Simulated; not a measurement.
## CsCl: energy along a strain

CsCl, Fm-3m, a = 7.020 Å (as given, not relaxed at this level: -0.1 GPa). This isn't the usual stable structure of the compound. The program: r2SCAN, PAW, 500 eV, Γ-centred 6×6×6 mesh on 2 atoms, Gaussian smearing 0.05 eV; no spin polarisation. Cell vectors (Å): 0.000 3.510 3.510; 3.510 0.000 3.510; 3.510 3.510 0.000. The cell is strained by x per cent times the pattern (0 0 0 0 1 0) in the order xx yy zz yz xz xy (engineering shears), with fractional coordinates held. y is the free energy over the start, V0 = 43.244 Å³/atom. Symmetry makes y even in x.

| x (%) | y (meV/atom) |
| --- | --- |
| -4.00 | ? |
| -2.00 | 0.17 |
| 0.00 | 0.00 |
| 0.50 | 0.01 |
| 1.00 | 0.04 |
| 1.50 | 0.10 |
| 2.50 | 0.27 |
| 3.00 | 0.39 |
| 3.50 | 0.53 |

Fit y = c2 x² + c4 x⁴ to the other rows, get the stiffness along the pattern, and predict the missing energy.

Least squares on the rows shown. y = 0.04298 x² + 2.628×10⁻⁵ x⁴. The clamped-ion stiffness p·C·p = 2 × 0.4298 eV × 160.2 / 43.244 Å³ = 3.2 GPa, which is C55 in these axes (C44 of the cubic crystal). At x = -4.00 the fit asked for gives 0.69 meV/atom. The run gave 0.69 meV/atom, the same to the digits shown.

Time and hardware: 9 of the runs behind this (r2SCAN single point; inputs of 2 atoms) needed 4.6 to 10 s of wall time each (median 8.2 s), on one thread of Arm Neoverse V1. Launch command: `dft run input.yaml --threads 1 --pin off --max-ram 2560MiB --backend cpu --events-out ev --progress --plain --runs-dir out`. The hosts were shared, so the times are rough. The program was a development build.
